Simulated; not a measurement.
ScGa3:

```
CELL_PARAMETERS angstrom
4.09500 0.00000 0.00000
0.00000 4.09500 0.00000
0.00000 0.00000 4.09500
ATOMIC_POSITIONS crystal
Ga 0.50000 0.50000 0.00000
Ga 0.50000 0.00000 0.50000
Ga 0.00000 0.50000 0.50000
Sc 0.00000 0.00000 0.00000
```

```yaml
Program: an electronic-structure code
Task: relaxation of cell and atoms
Functional: BLYP
Dispersion: D4
Potentials_or_basis: built-in PAW
Cutoff: "420 eV (not typed: the program's choice for these potentials)"
k_mesh: 7 × 7 × 7
Occupations: fermi-dirac, width 0.05 eV
Spin: no spin polarisation
```

At the start: volume 17.17 Å³/atom.

Task: Where does the relaxation end?

Result: It ends after 4 steps and the volume is 16.72 Å³/atom (-2.6 %); space group Pm-3m (No. 221, to 0.05 Å).

Step by step:
```tsv
step	energy change (eV)	largest force (eV/Å)	volume (Å³)
1	0.0000	0.0000	68.67
2	-0.0098	0.0000	66.34
3	-0.0105	0.0000	66.88
4	-0.0101	0.0000	66.88
```

Final structure:
```cif
data_structure
_symmetry_space_group_name_H-M 'P 1'
_symmetry_Int_Tables_number 1
_cell_length_a 4.0592
_cell_length_b 4.0592
_cell_length_c 4.0592
_cell_angle_alpha 90.000
_cell_angle_beta 90.000
_cell_angle_gamma 90.000
_cell_volume 66.88
loop_
_atom_site_label
_atom_site_type_symbol
_atom_site_fract_x
_atom_site_fract_y
_atom_site_fract_z
_atom_site_occupancy
Ga1 Ga 0.50000 0.50000 0.00000 1
Ga2 Ga 0.50000 0.00000 0.50000 1
Ga3 Ga 0.00000 0.50000 0.50000 1
Sc1 Sc 0.00000 0.00000 0.00000 1
```

Caveat: the plane-wave basis is chosen anew once the cell has moved, so the energies of steps on either side of that aren't comparable; pairwise dispersion overbinds metals, which lowers pressure and volume; the PAW data sets come from PBE, with cores solved anew for the run's functional, which leaves a small shift of forces and pressure.

Run time: the BLYP+D4 cell relaxation behind this (4 atoms in its input) took 6.1 s of wall time on 2 threads of Arm Neoverse V2, with a peak memory of 0.38 GiB. Command: `dft run input.yaml --threads 2 --pin off --max-ram 5632MiB --backend cpu --events-out ev --progress --plain --runs-dir out`. The host was shared with other jobs. The program was a development build.
